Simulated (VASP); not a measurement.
Runs of VASP 6.6.1 on KMnF3. It takes space group Pm-3m (No. 221, cubic). The conventional cell has a = 4.187 Å, b = 4.187 Å, c = 4.187 Å, α = 90.00°, β = 90.00°, γ = 90.00°. K (site symmetry m-3m) has 12 F at 2.96 Å as nearest neighbours. Mn (site symmetry m-3m) is surrounded by 6 F at 2.09 Å. F (site symmetry 4/mmm) is surrounded by 2 Mn at 2.09 Å. 

```tsv
spin	U	fixed moment (μB)	further INCAR settings	gap on the mesh (eV)	pressure (GPa)	moment (μB)
collinear, random start	Mn d U = 2 eV	-	ALGO = Fast; EDIFF = 1e-07; NBANDS = 34	1.98	0.1	5.00
collinear, random start	Mn d U = 3 eV	-	ALGO = Normal; EDIFF = 1e-06	2.31	0.3	5.00
collinear, ferromagnetic start	Mn d U = 2 eV	1	ALGO = Normal; EDIFF = 1e-06	-	(a)	1.00
collinear, ferromagnetic start	Mn d U = 2 eV	-	ALGO = Normal; EDIFF = 1e-07	1.98	0.1	5.00
```

Alike in all rows: task single point; level PBEsol+U; potentials or basis VASP PAW PBE potentials, release 64 (K_sv, Mn_pv, F); cell as given; k mesh 5 × 5 × 5; cutoff (eV) 520; smearing gaussian 0.05 eV.

Question: Fill in the values left out.

Answer: (a) -0.5.

Caveats: the PAW data sets were made with another functional, which shifts forces and pressure a little; a cell with one magnetic atom can't hold antiferromagnetic order, which such compounds often take; an odd mesh through Γ misses points on the zone boundary, where band edges often lie (some runs); the moment is held away from its start (some runs); the total moment is fixed, so each spin has its own Fermi level (some runs).

Runs at the PBE level aren't shown here.

Timing: 4 timed runs behind this (PBEsol+U single point; inputs of 5 atoms) took 22 to 44 s of wall time each, on one MPI rank of AMD EPYC 9R45 (Zen 5). Launch command: `mpirun -np 1 vasp_std > vasp.out`. The hosts were shared with other jobs, which can slow a run.
